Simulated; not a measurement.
YNiC2:

```
Y Ni C
1.0
     3.61052    0.00000    0.00000
     0.00000    2.24280    2.99123
     0.00000   -2.24280    2.99123
Y Ni C
1 1 2
Direct
  0.00000 0.00314 0.00314
  0.50000 0.61343 0.61343
  0.50000 0.15059 0.45584
  0.50000 0.45584 0.15059
```

The cell is a database's computed one.

```yaml
Program: an electronic-structure code
Task: relaxation of cell and atoms
Functional: PBEsol
Potentials_or_basis: built-in PAW
Cutoff: "420 eV (not typed: the program's choice for these potentials)"
k_mesh: 7 × 8 × 8
Occupations: fermi-dirac, width 0.05 eV
Spin: collinear spin, ferromagnetic start
Starting_moments: "[0.0, 1.0, 0.0, 0.0] μB"
```

At the start: volume 12.11 Å³/atom.

Where does the relaxation end?

It ends after 8 steps and the volume is 11.80 Å³/atom (-2.5 %); space group Amm2 (No. 38, to 0.05 Å); moment 0.00 μB per cell.

Step by step:
```csv
step,energy change (eV),largest force (eV/Å),volume (Å³)
1,0.0000,0.1681,48.44
2,-0.0178,0.0845,47.31
3,-0.0183,0.0416,47.22
4,-0.0183,0.0107,47.24
5,-0.0183,0.0001,47.24
6,-0.0167,0.0005,47.24
7,-0.0167,0.0001,47.22
8,-0.0167,0.0001,47.22
```

Final structure:
```
Y Ni C
1.0
     3.55441    0.00000    0.00000
     0.00000    2.24084    2.96426
     0.00000   -2.24084    2.96426
Y Ni C
1 1 2
Direct
  0.00000 0.00339 0.00339
  0.50000 0.61363 0.61363
  0.50000 0.14976 0.45622
  0.50000 0.45622 0.14976
```

Caveat: the plane-wave basis is chosen anew once the cell has moved, so the energies of steps on either side of that aren't comparable; the PAW data sets come from PBE, with cores solved anew for the run's functional, which leaves a small shift of forces and pressure; the starting moments weren't kept.

The PBEsol cell relaxation behind this (4 atoms in its input) took 85 s of wall time on 2 threads of Intel Xeon Platinum 8259CL (Skylake/Cascade Lake), with a peak memory of 0.56 GiB. The command was `dft run input.yaml --threads 2 --pin off --max-ram 5632MiB --backend cpu --events-out ev --progress --plain --runs-dir out`. The host was shared with other jobs. The program was a development build.
